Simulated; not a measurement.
# ZnPt: opening a crack plane

ZnPt, P4/mmm, a = 2.877 Å, c = 3.525 Å. The structure is a COD entry; whether it is the stable form wasn't checked. The program: PBE, PAW, 420 eV, Γ-centred 20×17×7 mesh on 6 atoms, Gaussian smearing 0.15 eV; no spin polarisation. One cut on (100) per cell of 6 atoms is opened rigidly by x, between planes of Pt and Zn that stand 1.44 Å apart; y is the energy per area (10.143 Å², 1 eV/Å² = 16.02 J/m²).

```
x (Å) y (J/m²)
 0.00     0.000
 0.50         ?
 1.00     1.953
 2.00     3.179
 3.00     3.544
 6.00     3.673
```

Fit the universal binding curve y = W[1 − (1 + x/l) e^(−x/l)] to the other rows, give the peak stress, and predict the missing value.

Least squares gives W = 3.66 J/m² and l = 0.562 Å. The stress dy/dx peaks at x = l with W/(e l) = 24.0 GPa, for rigid faces. The last row already stands above W and still climbs, so W understates the work of separation. At x = 0.50: x/l = 0.890, y = 0.819 J/m². The run gave 0.800 J/m², so the fit is 0.019 J/m² too high, a small miss on the scale of the series.

Spin–orbit coupling is left out, which can shift energies with elements as heavy as these.

Cost: 6 runs of about 21 core-minutes in all, on Arm Neoverse V1 (shared hosts).